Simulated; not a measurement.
Runs of the program on La2O3. The structure is trigonal, space group P-3m1 (No. 164). Conventional cell: a = 3.931 Å, b = 3.931 Å, c = 6.112 Å, α = 90.00°, β = 90.00°, γ = 120.00°. Around La (site symmetry 3m) lie 4 O at 2.36 to 2.44 Å. O (site symmetry -3m) has 6 La at 2.72 Å as nearest neighbours. O (site symmetry 3m) is surrounded by 4 La at 2.36 to 2.44 Å. The cell is a database's computed one.

| level | cutoff (eV) | gap on the mesh (eV) | pressure (GPa) | largest force (eV/Å) |
| --- | --- | --- | --- | --- |
| PBE | 259 | 3.88 | 1.9 | (c) |
| r2SCAN | 259 | (d) | 0.6 | 0.04 |
| PBEsol | 258 | 3.81 | -3.0 | 0.09 |
| LDA | 258 | (a) | -6.3 | (b) |

Alike in all rows: task band structure; potentials or basis all-electron LAPW, scalar-relativistic; no spin polarisation; cell as given; k mesh 8 × 8 × 5; smearing fermi-dirac 0.05 eV; basis error allowed 0.002 eV/atom.

Task: Fill in the values left out.

Result: (a) 3.78; (b) 0.17; (c) 0.02; (d) 4.30.

Caveats: spin-orbit coupling is left out, which moves the levels of the heavy elements.

A k mesh can miss the band edges, and the runs leave out spin-orbit coupling on La.

Wall-clock times with 5 atoms in the input: LDA band structure, 19 s; PBE band structure, 21 s; PBEsol band structure, 23 s; r2SCAN band structure, 24 s. They ran on 4 threads of AMD EPYC 7R43 (Zen 3). The times give a sense of scale, and aren't a controlled comparison. The hosts were shared, and the program was a development build.
